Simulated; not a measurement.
A vibration from a frozen displacement in SiO₂

Computed with an electronic-structure code, DFT PBEsol, scalar-relativistic, plane waves, PAW. Settings: plane waves to 420 eV, k-mesh 6×6×4 (Γ-centred), Gaussian smearing 0.05 eV. No spin polarisation. Energies are free energies at this smearing, counted from the undisturbed cell; pressure is positive in compression.

The starting cell (relaxed at this level; this form isn't the usual structure):

```xyz
9
Lattice="5.0802 0.0000 0.0000 -2.5401 4.3996 0.0000 0.0000 0.0000 5.5584" Properties=species:S:1:pos:R:3 pbc="T T T"
Si   -1.2701    2.1998    1.8528
Si    1.2701    2.1998    3.7056
Si    2.5401    0.0000    0.0000
O     0.9570    3.4856    4.6320
O     2.5401    2.5716    2.7792
O     3.4971    0.9140    0.9264
O     1.5831    0.9140    4.6320
O     0.0000    1.8280    2.7792
O    -0.9570    3.4856    0.9264
```

Every Si atom is moved by x along the Cartesian unit vector (-0.808, 0.000, 0.589); the cell and all other atoms stay fixed. The cell's volume is 124.23 Å³; the moved atoms weigh 84.255 u together and the others 95.994 u. Some rows repeat others by symmetry and weren't run.

| x (Å) | ΔE (meV/cell) | total force on the moved atoms along the move (eV/Å) | pressure (GPa) |
| --- | --- | --- | --- |
| -0.1000 | 513.38 | 10.4642 | 1.7227 |
| -0.0875 | 391.29 | 9.0754 | 1.3172 |
| -0.0750 | 286.36 | 7.7191 | 0.9671 |
| -0.0625 | 198.20 | 6.3904 | 0.6717 |
| -0.0500 | 126.51 | 5.0846 | 0.4306 |
| -0.0375 | 71.01 | 3.7975 | 0.2434 |
| -0.0250 | 31.51 | 2.5240 | 0.1100 |
| -0.0125 | 7.87 | 1.2597 | 0.0300 |
| 0.0000 | 0.00 | 0.0000 | 0.0033 |
| 0.0125 | 7.87 | -1.2597 | 0.0300 |
| 0.0250 | 31.51 | -2.5240 | 0.1100 |
| 0.0375 | 71.01 | -3.7975 | 0.2434 |
| 0.0500 | 126.51 | -5.0846 | 0.4306 |
| 0.0625 | 198.20 | -6.3904 | 0.6717 |
| 0.0750 | 286.36 | -7.7191 | 0.9671 |
| 0.0875 | 391.29 | -9.0754 | 1.3172 |
| 0.1000 | 513.38 | -10.4642 | 1.7227 |

Problem. What frequency belongs to this motion?

Solution. The force constant is k = −dF/dx = 100.780 eV/Å², from the parabola through x = -0.0125, 0 and 0.0125. In every cell the moved atoms swing against the rest, so the mass is μ = m₁m₂/(m₁ + m₂) = 44.871 u, and ν̃ = 521.5 cm⁻¹ × √(|k|/μ) = 782 cm⁻¹. The pattern needn't be a normal mode: ν̃² is then a weighted mean of the squared nonzero frequencies at the zone centre of this cell, taken without macroscopic field, so it lies between the lowest and the highest of them.

Problem. How far does the harmonic law reach?

Solution. At x = -0.100 Å, kx²/2 = 503.90 meV against the computed 513.38 meV (+1.9 %): the well is still close to harmonic there.

Problem. The pressure changes with x². What does that say about the frequency under compression?

Solution. With E = k(V)x²/2, k ∝ V^(−2γ) and x scaling with the cell as V^(1/3), P − P0 = −∂E/∂V = (2γ − 2/3) ΔE/V. At x = 0.0250 Å, V(P − P0) = 124.23 × 0.10673 / 160.2 eV = 82.76 meV and ΔE = 31.51 meV, so γ = 1/3 + V(P − P0)/(2ΔE) = 1.65. This is the Grüneisen parameter of the motion under uniform scaling of the cell: shrinking the cell evenly by 1 % in volume raises the frequency by about 1.65 %.

Cost: 9 runs of about 3.1 core-minutes in all, on Intel Xeon (Ice Lake) (shared hosts).